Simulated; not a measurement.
NbRu3:

```
CELL_PARAMETERS angstrom
2.77506 0.00000 0.00000
-1.38753 2.40327 0.00000
0.00000 0.00000 9.01327
ATOMIC_POSITIONS crystal
Ru 0.33333 0.66667 0.23509
Ru 0.33333 0.66667 0.76491
Ru 0.00000 0.00000 0.00000
Nb 0.00000 0.00000 0.50000
```

The cell comes from a database or a generator and needn't be the stable form of this composition.

```yaml
Program: an electronic-structure code
Task: single point
Functional: PBEsol
Potentials_or_basis: built-in PAW
Cutoff: "420 eV (not typed: the program's choice for these potentials)"
k_mesh: 11 × 11 × 3
Occupations: fermi-dirac, width 0.05 eV
Spin: no spin polarisation
```

On this cell: pressure -12.3 GPa; largest force 0.279 eV/Å; band gap on the k mesh none (metal or under the smearing width).

The same run follows on a disturbed copy (atoms moved at random, drawn with an rms of 0.05 Å):

```xyz
4
Lattice="2.7751 0.0000 0.0000 -1.3875 2.4033 0.0000 0.0000 0.0000 9.0133" Properties=species:S:1:pos:R:3 pbc="T T T"
Ru    0.0281    1.5994    2.1558
Ru    0.0343    1.5947    6.9064
Ru    0.0089    0.0091    0.0442
Nb    0.0407    0.0034    4.5013
```

Task: What changes?

Result: The energy (extrapolated to zero smearing) moves by +5.2 meV/atom; pressure -12.4 GPa; largest force 0.429 eV/Å; band gap on the k mesh none (metal or under the smearing width).

Forces on the atoms (eV/Å):
```
Ru  -0.077  0.055 -0.418
Ru  -0.086  0.064  0.411
Ru   0.176 -0.110 -0.371
Nb  -0.013 -0.009  0.378
```

Stress tensor (GPa, compression positive):
```
-12.41   0.12   0.05
  0.12 -12.19  -0.05
  0.05  -0.05 -12.56
```

Caveats: the PAW data sets come from PBE, with cores solved anew for the run's functional, which leaves a small shift of forces and pressure.

Cost: of two timed runs behind this (PBEsol single point; inputs of 4 atoms), the shorter took 4.6 s of wall time and the longer 20 s, on one thread of Intel Xeon at 2.3 GHz. Launch command: `dft run input.yaml --threads 1 --pin off --max-ram 3584MiB --backend cpu --events-out ev --progress --plain --runs-dir out`. The hosts were shared, so the times are rough. The program was a development build.
